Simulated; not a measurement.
**InGaP$_{2}$: from supercell energies to defect levels (Cu on the Ga site)**

These are results of DFT PBE, scalar-relativistic, plane waves, PAW, not measurements. Run with 420 eV cutoff, 2×2×2 k-mesh, shifted by half a step, Gaussian smearing of 0.01 eV, collinear spin.

Host crystal, relaxed:

```
In Ga P
1.0
     2.02667    1.17010    6.64533
    -2.02667    1.17010    6.64533
     0.00000   -2.34019    6.64533
In Ga P
1 1 2
Direct
  0.50053 0.50053 0.50053
  0.00022 0.00022 0.00022
  0.11949 0.11949 0.11949
  0.62976 0.62976 0.62976
```

The Cu on the Ga site was set at (0.000, 0.000, 0.000) of the host cell, in a supercell of 28 sites (662 Å³), relaxed at fixed cell in each charge q, from a start with the atoms near it displaced at random. The host's Kohn–Sham gap is 0.53 eV and its static dielectric constant 14.4 (mean). For each charge: the supercell's free energy over the neutral one with q electrons exchanged at the valence band top, F(q) − F(0) + qE_v; the image-charge term; and the term that aligns the potential far from the defect with the host's.

```json
{"q": "+1", "F(q) − F(0) + qE_v (eV)": "0.234", "image charge (eV)": "0.165", "alignment (eV)": "-0.255"}
{"q": "0", "F(q) − F(0) + qE_v (eV)": "0.000", "image charge (eV)": "0.000", "alignment (eV)": "0.000"}
{"q": "-1", "F(q) − F(0) + qE_v (eV)": "-0.030", "image charge (eV)": "0.165", "alignment (eV)": "0.038"}
```

**Question.** Add the terms and find the levels between neighbouring charges, ε(q/q′) = [A(q′) − A(q)]/(q − q′), with and without the two corrections.

**Answer.** A(q): 0.145 eV for +1, 0.000 eV for 0, 0.173 eV for -1.
| level | corrected (eV over E_v) | uncorrected (eV) |
| --- | --- | --- |
| (+1/0) | -0.14 | -0.23 |
| (0/-1) | 0.17 | -0.03 |

As a check, a point charge in a simple cubic cell of this volume has q²αe²/(2εL) = 0.163 q² eV (e² = 14.40 eV Å, α = 2.837, L = 8.71 Å); the shape of the real cell and the anisotropy of ε can change it somewhat. The term grows as q², so it pushes donor levels down and acceptor levels up. The program doubts the alignment for q = +1, -1, so levels beside it are uncertain by about that term.

**Question.** Which of these charges is lowest with the Fermi level at the valence band top, at mid-gap and at the conduction band bottom?

**Answer.** The line A(q) + qE_F that lies lowest gives the charge: 0 at E_F = 0.00 eV, -1 at E_F = 0.27 eV, -1 at E_F = 0.53 eV. (+1/0) falls outside this Kohn–Sham gap, so the change of charge isn't reached within it; the real gap is usually wider and may hold a localised level, while a level that comes from a carrier in the host's bands only marks the band edge and moves with it. In charge +1, 0 the cell has partly filled levels, from a carrier spread over the host's bands, a defect level that the small cell broadens into a band, or a degenerate defect level, so the levels beside it are doubtful. In charge +1 the extra carrier may sit in the host's bands, sampled away from their edge; a term of -0.14 eV would put the level beside it at that edge (it also undoes corrections that don't apply to a spread carrier) and isn't included above. Charges beyond those computed could lie lower near the band edges.

**Question.** The neutral defect forms at 1.80 eV with atoms taken from and returned to the elements. What are the formation energies at those three Fermi levels, and what share of sites would hold the defect at 1200 K with E_F at mid-gap, if the host still stood at that temperature?

**Answer.** E_f = E_f(0) + A(q) + qE_F = 1.80, 1.71, 1.44 eV. In the dilute limit the share is exp(−E_f/k_BT) = exp(−1.708/0.1034) = 6.7×10⁻⁸, leaving out degeneracy and vibrational entropy. Both elements stand at their elemental potentials, a limit that the host or competing compounds often put out of reach. The small cell and the narrow Kohn–Sham gap leave errors of tenths of an eV or more, which change the share by orders of magnitude.

Copper on the gallium site behaves as an acceptor in the charges computed, as electron counting predicts. Cu brings one valence electron outside its filled d shell where Ga brings three, so the bonds to phosphorus lack two electrons. The holes probably sit in P 3p states with some antibonding Cu 3d admixture. The negative charge state therefore gains as the Fermi level rises, and the formation energy falls from 1.80 to 1.44 eV across the gap. Copper should thus enter n-type material more readily and compensate its donors. The (0/-1) level lies too near the valence band to tell a shallow acceptor from a deep one, and its uncorrected value even falls below the band edge. The same electron count allows a second ionisation to -2, so the single acceptor level found here is probably not the whole picture. Gallium-poor growth would lower the formation energy at a fixed copper potential, since elemental gallium is the least favourable reference for emptying this site.

Run times: 8 of the runs behind this took 4.3 to 85 s of wall time each (median 29 s), on 1 to 4 threads of AMD EPYC 9R45 (Zen 5), where recorded. Among them: PBE single point, 4.3 s on 4 threads; PBE relaxation (3 runs), 75 to 85 s each on 4 threads. Launch command of the longest: `dft run input.yaml --threads 4 --pin off --max-ram 10240MiB --backend cpu --events-out ev --progress --plain --runs-dir out`. Each time covers all that its run computed. Some machines were shared, so the times are rough. The program was a development build.
